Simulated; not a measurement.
The system is BaSO4.

```
Ba S O
1.0
     0.00000    3.69878    3.69878
     3.69878    0.00000    3.69878
     3.69878    3.69878    0.00000
Ba S O
1 1 4
Direct
  0.50000 0.50000 0.50000
  0.00000 0.00000 0.00000
  0.88361 0.88361 0.88361
  0.34916 0.88361 0.88361
  0.88361 0.88361 0.34916
  0.88361 0.34916 0.88361
```

The cell comes from a database or a generator and needn't be the stable form of this composition.

```yaml
Program: an electronic-structure code
Task: relaxation of cell and atoms
Functional: PBEsol
Potentials_or_basis: built-in PAW
Cutoff: "420 eV (not typed: the program's choice for these potentials)"
k_mesh: 6 × 6 × 6
Occupations: fermi-dirac, width 0.05 eV
Spin: no spin polarisation
```

At the start: volume 16.87 Å³/atom.

Q: Where does the relaxation end?

A: It ends after 7 steps and the volume is 15.89 Å³/atom (-5.8 %); space group F-43m (No. 216, to 0.05 Å).

Step by step:
```tsv
step	energy change (eV)	largest force (eV/Å)	volume (Å³)
1	0.0000	0.0058	101.21
2	-0.0590	0.0959	96.47
3	-0.0625	0.0458	95.76
4	-0.0624	0.0037	95.80
5	-0.0489	0.0069	95.80
6	-0.0507	0.0007	95.37
7	-0.0488	0.0002	95.37
```

Final structure:
```
Ba S O
1.0
     0.00000    3.62624    3.62624
     3.62624    0.00000    3.62624
     3.62624    3.62624    0.00000
Ba S O
1 1 4
Direct
  0.50000 0.50000 0.50000
  0.00000 0.00000 0.00000
  0.88162 0.88162 0.88162
  0.35513 0.88162 0.88162
  0.88162 0.88162 0.35513
  0.88162 0.35513 0.88162
```

Caveat: the plane-wave basis is chosen anew once the cell has moved, so the energies of steps on either side of that aren't comparable; the pressure holds a Pulay correction of +0.6 GPa for the finite cutoff; the PAW data sets come from PBE, with cores solved anew for the run's functional, which leaves a small shift of forces and pressure.

The PBEsol cell relaxation behind this (6 atoms in its input) needed 41 s (wall time) on 2 threads of Arm Neoverse N1, with a peak memory of 0.36 GiB. The command was `dft run input.yaml --threads 2 --pin off --max-ram 5632MiB --backend cpu --events-out ev --progress --plain --runs-dir out`. The host was shared with other jobs. The program was a development build.
